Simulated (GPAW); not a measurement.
Ga:

```
CELL_PARAMETERS angstrom
2.77842 0.00000 0.00000
0.00000 3.28161 0.00000
-1.34343 0.00000 3.99027
ATOMIC_POSITIONS crystal
Ga 0.13460 0.75000 0.77017
Ga 0.86540 0.25000 0.22983
```

This isn't the form of Ga at room conditions, which is orthorhombic.

```yaml
Program: GPAW 26.7.0
Task: relaxation of cell and atoms
Functional: PBEsol
Dispersion: D3(BJ)
Potentials_or_basis: PAW data sets generated in the run's folder for this functional
Cutoff: 600 eV
Basis: pw
k_mesh: 9 × 7 × 6
Occupations: fermi-dirac, width 0.05 eV
Spin: no spin polarisation
```

At the start: pressure -2.6 GPa; volume 18.19 Å³/atom.

**Question.** How do energy, volume and symmetry change on relaxing?

**Answer.** Over 8 steps the energy falls by 8.6 meV/atom and the volume is 17.43 Å³/atom (-4.2 %); space group P2_1/m (No. 11, to 0.05 Å).

Step by step:
| step | energy change (eV) | largest force (eV/Å) | pressure (GPa) | volume (Å³) |
| --- | --- | --- | --- | --- |
| 1 | 0.0000 | 0.0692 | -2.61 | 36.38 |
| 2 | -0.0043 | 0.0553 | -2.28 | 36.15 |
| 3 | -0.0165 | 0.0453 | 0.43 | 34.65 |
| 4 | -0.0168 | 0.0240 | -0.05 | 34.88 |
| 5 | -0.0168 | 0.0212 | -0.01 | 34.86 |
| 6 | -0.0171 | 0.0052 | 0.10 | 34.81 |
| 7 | -0.0171 | 0.0118 | 0.07 | 34.83 |
| 8 | -0.0172 | 0.0153 | 0.01 | 34.86 |

Final structure:
```
Ga
1.0
     2.76017    0.00000    0.00778
     0.00000    3.23949    0.00000
    -1.32338    0.00000    3.89450
Ga
2
Direct
  0.13381 0.75000 0.76964
  0.86619 0.25000 0.23036
```

Caveat: the real-space grid changes only in steps as the cell moves; pairwise dispersion overbinds metals, which lowers pressure and volume.

The PBEsol+D3(BJ) cell relaxation behind this (2 atoms in its input) took 2.6 min (wall time) on one thread of Arm Neoverse V2. The host was shared, so the time is rough.
